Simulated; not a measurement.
Wanted: the native input for a run.

* Task: single point
* Functional: PBE
* Potentials or basis: built-in PAW
* Cutoff: 420 eV (not typed: the program's choice for these potentials)
* k mesh: 8 × 8 × 8
* Occupations: gaussian, width 0.015 eV
* Spin: no spin polarisation

TaRu:

```
CELL_PARAMETERS angstrom
3.18700 0.00000 0.00000
0.00000 3.18700 0.00000
0.00000 0.00000 3.18700
ATOMIC_POSITIONS crystal
Ta 0.50000 0.50000 0.50000
Ru 0.00000 0.00000 0.00000
```

These files were run (other wordings do the same):

input.yaml

```yaml
crystal:
  lattice:
    - [3.187, 0.0, 0.0]
    - [0.0, 3.187, 0.0]
    - [0.0, 0.0, 3.187]
  atoms:
    - { symbol: Ta, position: [0.5, 0.5, 0.5] }
    - { symbol: Ru, position: [0.0, 0.0, 0.0] }
hamiltonian:
  xc: pbe
  pseudopotentials: { kind: paw }
kpoints:
  mp_grid: { grid: [8, 8, 8] }
scf:
  occupations: { method: gaussian, width: 0.015 }
output:
  forces: true
  stress: true
  eigenvalues: true
```

Potentials or basis: built-in PAW.

Command:

```bash
$ dft run input.yaml --threads 2 --pin off --max-ram 5632MiB --backend cpu --events-out ev --progress --plain --runs-dir out
```

It gave:

```json
{
 "Pressure": "-2.9 GPa",
 "Band gap on the k mesh": "none (metal or under the smearing width)"
}
```

It took 0.85 s on 2 threads of Arm Neoverse V1 (shared host), peak memory 0.3 GiB.
